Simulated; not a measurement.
# BaGaSi (P-6m2): reference runs

Aim: a first look at BaGaSi with PBE, on the cell as given and on a disturbed one.

All numbers are computed with an electronic-structure code; they aren't measurements. Logs are shortened: lines on timing, memory, paths and dates and some standing lists are left out, and cuts for length are marked.

**1. The crystal as given**

Symmetry: P-6m2, No. 187, hexagonal system. The conventional cell has a = 4.238 Å, b = 4.238 Å, c = 5.182 Å, α = 90.00°, β = 90.00°, γ = 120.00°. Around Ba (site symmetry -6m2) lie 6 Ga at 3.56 Å and 6 Si at 3.56 Å. Ga (site symmetry -6m2) is surrounded by 3 Si at 2.45 Å. Around Si (site symmetry -6m2) lie 3 Ga at 2.45 Å.

The cell comes from a database or a generator and needn't be the stable form of this composition.

**2. Single point, PBE**

input.yaml reads:

```yaml
crystal:
  lattice:
    - [4.2377999971, 0.0, 0.0]
    - [-2.1188999985, 3.6700424536, 0.0]
    - [0.0, 0.0, 5.18213978]
  atoms:
    - { symbol: Ba, position: [0.0, 0.0, 0.0] }
    - { symbol: Ga, position: [0.3333333333, 0.6666666667, 0.5] }
    - { symbol: Si, position: [0.6666666667, 0.3333333333, 0.5] }
hamiltonian:
  xc: pbe
  pseudopotentials: { kind: paw }
kpoints:
  mp_grid: { grid: [7, 7, 5] }
scf:
  occupations: { method: fermi_dirac, width: 0.05 }
output:
  forces: true
  stress: true
  eigenvalues: true
```

Potentials or basis: built-in PAW.

Launch:

```
$ dft run input.yaml --threads 2 --pin off --max-ram 5120MiB --backend cpu --events-out ev --progress --plain --runs-dir out
```

The program printed:

```text
Warning: RAYON_NUM_THREADS=2 ignored (pool sized by the plan → 2); use --threads N
Engine: dft, aarch64-unknown-linux-gnu
Pseudopotentials: kind: paw
Pseudopotential: Ba, paw, valence charge 10, recommended cutoff 420 eV (normal), Ba.paw
Pseudopotential: Ga, paw, valence charge 13, recommended cutoff 420 eV (normal), Ga.paw
Pseudopotential: Si, paw, valence charge 4, recommended cutoff 420 eV (normal), Si.paw
Functional definition: PBE
  parameter kappa = 0.804
  parameter beta = 0.06672455060314922
  exchange = pbe_x(kappa = kappa, mu = beta*pi^2/3)
  correlation = pbe_c(beta = beta)
Crystal: 3 atoms, lattice volume = 80.597 Å³
Basis set: ecut = 420 eV, 1595 PW (Γ), exchange–correlation on 60×60×72 points (8 copies of the dense FFT grid, shifted against one another)
Bands: 18, of which v1, the nominal top of the filled ones, is band 14 counted from 1 (13 counted from 0)
Symmetry: 12 space group operations
Space group: P-6m2 (ITA 187), of the structure as read, at distance tolerance 4.3e-5 Å
k-points: 24 of 245 (time reversal used)
Non-local potential: Ba, projectors of the file, l = 0: 3, l = 1: 2, l = 2: 2, l = 3: 2
Non-local potential: Ga, projectors of the file, l = 0: 2, l = 1: 2, l = 2: 3, l = 3: 1
Non-local potential: Si, projectors of the file, l = 0: 2, l = 1: 2, l = 2: 2
PAW form: soft (Blöchl's): semilocal exchange-correlation on the pseudo side does not see the compensation charge
PAW one-centre angular grid: Ba, 194 points (default); XC on 64 Gauss nodes
PAW one-centre angular grid: Ga, 590 points (default); XC on 64 Gauss nodes
PAW one-centre angular grid: Si, 110 points (default); XC on 64 Gauss nodes
Initial density: superposition of atomic densities (neutral atoms: chi_scale 0, normalization atom), corrected by the library's trained network
Initial wavefunctions: pseudopotential atomic-orbital guess
Functional: x = pbe(κ = 0.804, μ = 0.2195149727645171), c = pbe(β = 0.06672455060314922)
SCF iter   1: F=—  HF=-10369.763182 eV  |F-HF|=—  |Δ(HF+E_count)|=         —  Δρ=1.82e-3  dr2=8.95e-3  ethr=1.77e-3  ⟨swp⟩=7.6  Hψ=2650  notcnv=0
preconditioner: auto → Resta (q_TF=auto, 2.274 Å⁻¹)  ε∞=3.5  [insulator: Δε(μ)=0.208 eV  Ē_g=13.074 eV  σ=0.050 eV  W_gap=0.53  n_scr=20 (ndim 8)  ℏωp=20.7 eV  f_vac=0.000  D(μ)=1.67/eV (n_scr^D=8)  ε∞_Penn≈3.5]
SCF iter   2: F=—  HF=-10369.760572 eV  |F-HF|=—  |Δ(HF+E_count)|=   2.61e-3  Δρ=1.02e-3  dr2=2.40e-3  ethr=3.31e-5  ⟨swp⟩=2.5  Hψ=882  notcnv=0
preconditioner: auto → Kerker (q_TF=auto, 2.274 Å⁻¹)  [metal: Δε(μ)=0.197 eV  Ē_g=13.077 eV  σ=0.050 eV  W_gap=0.49  n_scr=20 (ndim 8)  ℏωp=20.7 eV  f_vac=0.000  D(μ)=1.68/eV (n_scr^D=8)]
SCF iter   3: F=—  HF=-10369.760361 eV  |F-HF|=—  |Δ(HF+E_count)|=   2.11e-4  Δρ=5.68e-4  dr2=1.80e-4  ethr=8.89e-6  ⟨swp⟩=2.0  Hψ=742  notcnv=0
SCF iter   4: F=—  HF=-10369.760181 eV  |F-HF|=—  |Δ(HF+E_count)|=   1.80e-4  Δρ=2.15e-4  dr2=5.88e-5  ethr=6.68e-7  ⟨swp⟩=2.0  Hψ=691  notcnv=0
SCF iter   5: F=—  HF=-10369.760180 eV  |F-HF|=—  |Δ(HF+E_count)|=   2.60e-7  Δρ=9.69e-5  dr2=1.35e-5  ethr=2.18e-7  ⟨swp⟩=3.0  Hψ=750  notcnv=0
SCF iter   6: F=—  HF=-10369.760180 eV  |F-HF|=—  |Δ(HF+E_count)|=   5.24e-8  Δρ=1.69e-5  dr2=3.22e-7  ethr=4.99e-8  ⟨swp⟩=2.0  Hψ=735  notcnv=0
SCF iter   7: F=-10369.760181 eV  HF=-10369.760181 eV  |F-HF|=3.49e-9  |Δ(HF+E_count)|=   1.24e-7  Δρ=3.58e-6  dr2=1.25e-8  ethr=3.70e-10  ⟨swp⟩=6.0  Hψ=2135  notcnv=0
SCF 1 converged in 7 iterations: F = -10369.760181 eV  dr2 = 1.25e-8
SCF converged after 7 iterations
Free energy (F): -10369.760181 eV
Harris-Foulkes:  -10369.760181 eV  (|F-HF|=3.49e-9)
Internal energy: -10369.746766 eV  (E = F + TS)
E sigma→0 (E₀):  -10369.753473 eV
Entropy (-TS):   -0.013414 eV (-4.471 meV/atom)
Fermi energy:    8.653356 eV
--- Per-component energies (eV) ---
  E_band       = -84.540511
  E_kinetic    = 324.521398
  E_local      = -2532.939161  (includes V_loc(G=0)·N_el)
  E_nonlocal   = 505.321606
  E_hartree    = 1152.863157
  E_xc         = -292.915985
  E_vxc        = -241.168863  (∫ρ·V_xc dr)
  E_paw        = -7725.315075  (= ΣΔE_a)
  E_vpaw       = -446.003664  (= ΣTr[D̂ρ^β])
  E_aug_tail   = -0.000108  (compensation charges beyond the density's cutoff)
  E_ewald      = -1801.282598
  E_smearing   = -0.013414  (= −TS)
  E_closure    = 0.000000  (closes the sum)
  Σ components = -10369.760181   (vs F -10369.760181, Δ=0.00e0)
--- Forces (eV/Å), atoms counted from 1 ---
  atom   1  Ba    -0.00000000    -0.00000000     0.00000000
  atom   2  Ga     0.00000000     0.00000000     0.00000000
  atom   3  Si    -0.00000000    -0.00000000     0.00000000
  max |Σ_I F_I| component: 4.63e-17 eV/Å
--- Stress (GPa, compression-positive) ---
        0.802432       0.000000       0.000000
       -0.000000       0.802432       0.000000
        0.000000       0.000000      -0.387300
  P = ⅓ Tr σ = 0.4059 GPa (4.059 kbar)
--- Band table (eV; the first three rows and the last of 24) ---
  k-point 0: bands = ["-19.1923", "-6.1812", "-6.1812", "-6.1717", "-6.1128", "-6.1128", "-4.5509", "-4.1613", "-4.1613", "-1.2607", "7.0317", "7.6170", "7.6170", "8.3512", "8.7119", "11.5461", "11.5461", "12.3968"]
  k-point 1: bands = ["-19.1910", "-6.1804", "-6.1804", "-6.1716", "-6.1140", "-6.1140", "-4.6766", "-4.1581", "-4.1581", "-0.9759", "6.1156", "7.7072", "7.7072", "8.8118", "9.2489", "10.8624", "10.8624", "11.8178"]
  k-point 2: bands = ["-19.1889", "-6.1789", "-6.1789", "-6.1717", "-6.1161", "-6.1161", "-4.8534", "-4.1529", "-4.1529", "-0.5021", "5.1752", "7.8758", "7.8758", "9.0052", "10.3218", "10.3218", "10.3542", "11.1153"]
  k-point 23: bands = ["-19.1277", "-6.1878", "-6.1628", "-6.1383", "-6.1351", "-6.1191", "-4.6701", "-4.4993", "-4.4901", "0.8502", "2.1699", "5.4825", "7.5396", "8.3220", "11.9498", "12.0441", "12.2765", "12.7061"]
```

It took 2.3 s on 2 threads of Arm Neoverse V1, shared host; peak memory 0.34 GiB.

Results:

```yaml
Free_energy: -10369.7602 eV
Pressure: 0.4 GPa
Band_gap_on_the_k_mesh: none (metal or under the smearing width)
```

**3. Single point, PBE (atoms moved at random, drawn with an rms of 0.05 Å)**

Edit input.yaml of step 2 so:

```diff
@@ -6,5 +6,5 @@
   atoms:
-    - { symbol: Ba, position: [0.0, 0.0, 0.0] }
-    - { symbol: Ga, position: [0.3333333333, 0.6666666667, 0.5] }
-    - { symbol: Si, position: [0.6666666667, 0.3333333333, 0.5] }
+    - { symbol: Ba, position: [0.006964, 0.015117, 0.010727] }
+    - { symbol: Ga, position: [0.341992, 0.670877, 0.495035] }
+    - { symbol: Si, position: [0.667709, 0.335343, 0.502555] }
 hamiltonian:
```

Potentials or basis: built-in PAW.

Launch:

```
$ dft run input.yaml --threads 2 --pin off --max-ram 5120MiB --backend cpu --events-out ev --progress --plain --runs-dir out
```

The program printed:

```text
Warning: RAYON_NUM_THREADS=2 ignored (pool sized by the plan → 2); use --threads N
[... 10 set-up lines as earlier in the session ...]
Crystal: 3 atoms, lattice volume = 80.597 Å³
Basis set: ecut = 420 eV, 1595 PW (Γ), exchange–correlation on 60×60×72 points (8 copies of the dense FFT grid, shifted against one another)
[... 39 lines left out ...]
  E_vxc        = -241.197393  (∫ρ·V_xc dr)
  E_paw        = -7725.294022  (= ΣΔE_a)
  E_vpaw       = -445.961746  (= ΣTr[D̂ρ^β])
  E_aug_tail   = -0.000109  (compensation charges beyond the density's cutoff)
  E_ewald      = -1800.503576
  E_smearing   = -0.013266  (= −TS)
  E_closure    = -0.000000  (closes the sum)
  Σ components = -10369.747896   (vs F -10369.747896, Δ=0.00e0)
--- Forces (eV/Å), atoms counted from 1 ---
  atom   1  Ba     0.04007126    -0.10675167    -0.20075240
  atom   2  Ga    -0.25750457    -0.00828146     0.09341067
  atom   3  Si     0.21743180     0.11503537     0.10734277
  max |Σ_I F_I| component: 2.24e-6 eV/Å
--- Stress (GPa, compression-positive) ---
        0.747429      -0.265298      -0.011192
       -0.265298       0.997169       0.072637
       -0.011192       0.072637      -0.313671
  P = ⅓ Tr σ = 0.4770 GPa (4.770 kbar)
--- Band table (eV; the first three rows and the last of 123) ---
  k-point 0: bands = ["-19.1922", "-6.1862", "-6.1842", "-6.1714", "-6.1163", "-6.1142", "-4.5541", "-4.1635", "-4.1598", "-1.2577", "7.0219", "7.5423", "7.6866", "8.3587", "8.7095", "11.4421", "11.6160", "12.3726"]
  k-point 1: bands = ["-19.1909", "-6.1854", "-6.1835", "-6.1712", "-6.1177", "-6.1153", "-4.6795", "-4.1599", "-4.1570", "-0.9733", "6.1123", "7.6295", "7.7786", "8.8087", "9.2496", "10.7872", "10.9244", "11.7994"]
  k-point 2: bands = ["-19.1889", "-6.1842", "-6.1823", "-6.1709", "-6.1201", "-6.1171", "-4.8560", "-4.1542", "-4.1523", "-0.5001", "5.1744", "7.7912", "7.9509", "9.0023", "10.2552", "10.3456", "10.3913", "11.1067"]
  k-point 122: bands = ["-19.1411", "-6.1972", "-6.1647", "-6.1442", "-6.1322", "-6.1233", "-4.7151", "-4.4633", "-4.3489", "0.2751", "3.2227", "5.8252", "7.0164", "8.7196", "10.1551", "11.1523", "11.8227", "12.8562"]
```

It took 11 s on 2 threads of Arm Neoverse V1, shared host; peak memory 0.47 GiB.

What came out:

* Free energy: -10369.7479 eV
* Pressure: 0.5 GPa
* Largest force: 0.274 eV/Å
* Band gap on the k mesh: none (metal or under the smearing width)

Forces on the atoms (eV/Å):
```
Ba   0.040 -0.107 -0.201
Ga  -0.258 -0.008  0.093
Si   0.217  0.115  0.107
```

Stress tensor (GPa, compression positive):
```
 0.75 -0.27 -0.01
-0.27  1.00  0.07
-0.01  0.07 -0.31
```

Levels at points of the mesh, in eV from the Fermi level:
```csv
k point,band 11,band 12,band 13,band 14,band 15,band 16
"(0.00, 0.00, 0.00)",-1.63,-1.11,-0.96,-0.29,0.06,2.79
```
